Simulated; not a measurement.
A plane-wave run on YPb3

Input file of the program:

```yaml
crystal:
  lattice:
    - [4.84301, 0.0, 0.0]
    - [0.0, 4.84301, 0.0]
    - [0.0, 0.0, 4.84301]
  atoms:
    - { symbol: Pb, position: [0.0, 0.5, 0.5] }
    - { symbol: Pb, position: [0.5, 0.0, 0.5] }
    - { symbol: Pb, position: [0.5, 0.5, 0.0] }
    - { symbol: "Y", position: [0.0, 0.0, 0.0] }
  symmetry: { tolerance: 0.0003 }
kpoints:
  mp_grid: { grid: [7, 7, 7], shift: [0, 0, 0] }
  band_path:
    path:
      - [0.0, 0.0, 0.0]
      - [0.0, 0.5, 0.0]
      - [0.5, 0.5, 0.0]
      - [0.0, 0.0, 0.0]
      - [0.5, 0.5, 0.5]
      - [0.0, 0.5, 0.0]
    npoints: 10
magnetization:
  spin_polarized: false
scf:
  occupations: { method: fermi_dirac }
  lower_state_search: "off"
  max_iter: 200
hamiltonian:
  pseudopotentials: { kind: paw }
  xc: pbe
basis:
  ecutwfc: 420
  fft_grid_basis: typed
output:
  forces: true
  stress: true
  eigenvalues: true
  bader: true
  populations: true
  elf: true
  write_potential: true
  volumetric_format: npy
  dos:
    e_range: [-12, 8]
    de: 0.05
    projected: { site_lists: { Pb: [Pb], "Y": ["Y"] } }
checkpoint:
  read: saved_state
```

The run starts from an earlier solution of this cell. 

Excerpt of what it printed:

```
Pseudopotentials: kind: paw
Pseudopotential: Pb, paw, valence charge 14, recommended cutoff 420 eV (normal), Pb.paw
Pseudopotential: Y, paw, valence charge 11, recommended cutoff 420 eV (normal), Y.paw
Functional definition: PBE
  exchange = pbe_x(kappa = kappa, mu = beta*pi^2/3)
  correlation = pbe_c(beta = beta)
Crystal: 4 atoms, lattice volume = 113.592 Å³
Basis set: ecut = 420 eV, 2205 PW (Γ), exchange–correlation on 72×72×72 points (8 copies of the dense FFT grid, shifted against one another)
Bands: 32, of which v1, the nominal top of the filled ones, is band 27 counted from 1 (26 counted from 0)
Symmetry: 48 space group operations
Space group: Pm-3m (ITA 221), of the structure as read, at distance tolerance 1.5e-3 Å
k-points: 20 of 343
Initial density: read from a saved state, or passed on in memory by an earlier SCF of this step, an earlier step, the calling program or the single point that the run made first
Functional: x = pbe(κ = 0.804, μ = 0.2195), c = pbe(β = 0.0667)
SCF iter   1: F=—  Δρ=8.67e-4  dr2=1.19e-3
SCF iter   2: F=—  Δρ=5.42e-4  dr2=5.20e-4
SCF iter   3: F=—  Δρ=1.07e-4  dr2=3.01e-5
SCF iter   4: F=—  Δρ=3.09e-5  dr2=2.20e-6
SCF iter   5: F=-39569.1253 eV  Δρ=7.76e-6  dr2=9.78e-8
Free energy (F): -39569.1253 eV
Harris-Foulkes:  -39569.1253 eV  (|F-HF|=9.61e-9)
Internal energy: -39569.0674 eV  (E = F + TS)
E sigma→0 (E₀):  -39569.0964 eV
Entropy (-TS):   -0.0579 eV (-14.467 meV/atom)
Fermi energy:    11.9272 eV
--- Per-component energies (eV) ---
  E_band       = -173.6341
  E_kinetic    = 1176.8335
  E_local      = -3518.8966  (includes V_loc(G=0)·N_el)
  E_nonlocal   = 1098.5504
  E_hartree    = 1366.4923
  E_xc         = -836.1894
  E_vxc        = -597.7918  (∫ρ·V_xc dr)
  E_paw        = -34046.6609  (= ΣΔE_a)
  E_vpaw       = -1065.3112  (= ΣTr[D̂ρ^β])
  E_aug_tail   = 0.0001  (compensation charges beyond the density's cutoff)
  E_ewald      = -4809.1968
  E_smearing   = -0.0579  (= −TS)
--- Forces (eV/Å), atoms counted from 1 ---
  atom   1  Pb     0.0000     0.0000     0.0000
  atom   2  Pb     0.0000     0.0000     0.0000
  atom   3  Pb     0.0000     0.0000     0.0000
  atom   4  Y      0.0000     0.0000     0.0000
--- Stress (GPa, compression-positive) ---
        1.8220       0.0000       0.0000
        0.0000       1.8220       0.0000
        0.0000       0.0000       1.8220
  P = ⅓ Tr σ = 1.8220 GPa (18.220 kbar)
--- Löwdin populations: 4 sites ---
  site symbol       q [e]
     0     Pb     14.0965
     1     Pb     14.0965
     2     Pb     14.0965
     3      Y     10.5636
  spilling = 0.0028 (of n_electrons = 53.0000)
--- Bader charges: 4 sites ---
  site symbol  charge [e]  shift [e]
     0     Pb     -0.4697     0.0000
     1     Pb     -0.4697     0.0000
     2     Pb     -0.4697     0.0000
     3      Y      1.4091     0.0000
```

Total energies depend on the potentials used, so only differences within one code and one set of settings carry meaning.

Origin: a database entry at a rescaled volume.

Cost: the run behind this (4 atoms in its input) took 14 s of wall time on one thread (processor not recorded). The program was a development build.
